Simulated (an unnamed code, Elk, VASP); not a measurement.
# YN: band gap by level of theory

```yaml
crystal:
  lattice:
    - [0.00000, 2.43850, 2.43850]
    - [2.43850, 0.00000, 2.43850]
    - [2.43850, 2.43850, 0.00000]
  atoms:
    - { symbol: Y, position: [0.00000, 0.00000, 0.00000] }
    - { symbol: N, position: [0.50000, 0.50000, 0.50000] }
```

| rung | level | program and potentials | cutoff (eV) | k mesh | smearing | task | band gap (eV) | notes |
| --- | --- | --- | --- | --- | --- | --- | --- | --- |
| LDA | LDA | Elk, all-electron APW+lo | - | 9 × 9 × 9 | fermi-dirac 0.05 | band structure | 0.08 | from the band path |
| GGA | PBE | unnamed code, all-electron LAPW, scalar-relativistic | - | 6 × 6 × 6 | fermi-dirac 0.04 | single point | 0.17 | mesh may miss the edge |
| GGA | PBE | VASP, PBE PAW files N_GW, Y_sv_GW, 450 eV | 450 | 4 × 4 × 4 | gaussian 0.02 | single point | 0.10 | coarse mesh; mesh may miss the edge |
| GGA | PBEsol | unnamed code, all-electron LAPW, scalar-relativistic | - | 9 × 9 × 9 | fermi-dirac 0.05 | band structure | 0.10 | from the band path |
| GGA | PBEsol | Elk, all-electron APW+lo | - | 9 × 9 × 9 | fermi-dirac 0.05 | band structure | 0.10 | from the band path |
| non-local van der Waals functional | optB88-vdW | VASP, PBE PAW files N_GW, Y_sv_GW, 600 eV | 600 | 9 × 9 × 9 | fermi-dirac 0.05 | band structure | 0.24 | potentials made for PBE; from the band path |
| hybrid | HSE06 | unnamed code, PAW datasets made for the crystal | 310 | 6 × 6 × 6 | fermi-dirac 0.05 | single point | 1.07 | mesh may miss the edge |
| G0W0 | G0W0 on PBE | VASP, PBE PAW files N_GW, Y_sv_GW, 450 eV | 450 | 6 × 6 × 6 | gaussian 0.01 | G0W0 quasiparticle levels | 0.60 | bands, basis or mesh of the many-body step not converged; response cutoff 150 eV, bands 78 |

All rows: no spin polarisation. Gaps are the least found on the k mesh or the band path, and a mesh can miss the band edges. Smearing widths are in eV. The cell comes from a database and isn't always the measured one. Meshes differ between rows, which moves values too. All levels ran on this one cell, unrelaxed unless noted. Meshes are those of the run's cell of 2 atoms unless a note names another. Runs on faulty files, with rough fits or with known faults for this quantity aren't shown. No row holds spin-orbit coupling.

By rung: LDA 0.08; GGA 0.10 to 0.17; non-local van der Waals functional 0.24; hybrid 1.07; GGA on coarse meshes 0.10; G0W0 on coarse settings 0.60 (eV).

YN comes out as a narrow-gap semiconductor at every level shown, but the size of the gap depends strongly on the functional. The local and semilocal values stay between 0.08 and 0.17 eV, close to a semimetal, while HSE06 gives 1.07 eV. The two PBEsol band-path results agree at 0.10 eV, so the choice of all-electron code matters little there.

In rock-salt YN the formal transfer of three electrons to nitrogen fills the N 2p valence band and leaves the Y 4d states, which form the conduction-band minimum, largely empty. The gap is thus a p–d charge-transfer energy, and the hybrid probably widens it because non-local exchange separates filled N 2p from empty Y 4d states more strongly. The near-closure in the semilocal results is therefore poor evidence for semimetallic YN. G0W0 also opens the PBE gap, to 0.60 eV, but this value can't settle the quasiparticle gap or test the hybrid. The gaps alone don't establish whether the lowest transition is direct or indirect.

Timing: runs behind this (inputs of 2 atoms), on various AMD EPYC, Arm Neoverse and Intel Xeon processors. For example: PBE single point in the unnamed code, 3.8 s on one thread; PBEsol band structure in the unnamed code, 11 s on one thread; HSE06 single point in the unnamed code, 1.8 min on one thread. Each time covers all that its run computed. The hosts were shared, and the unnamed code was a development build.
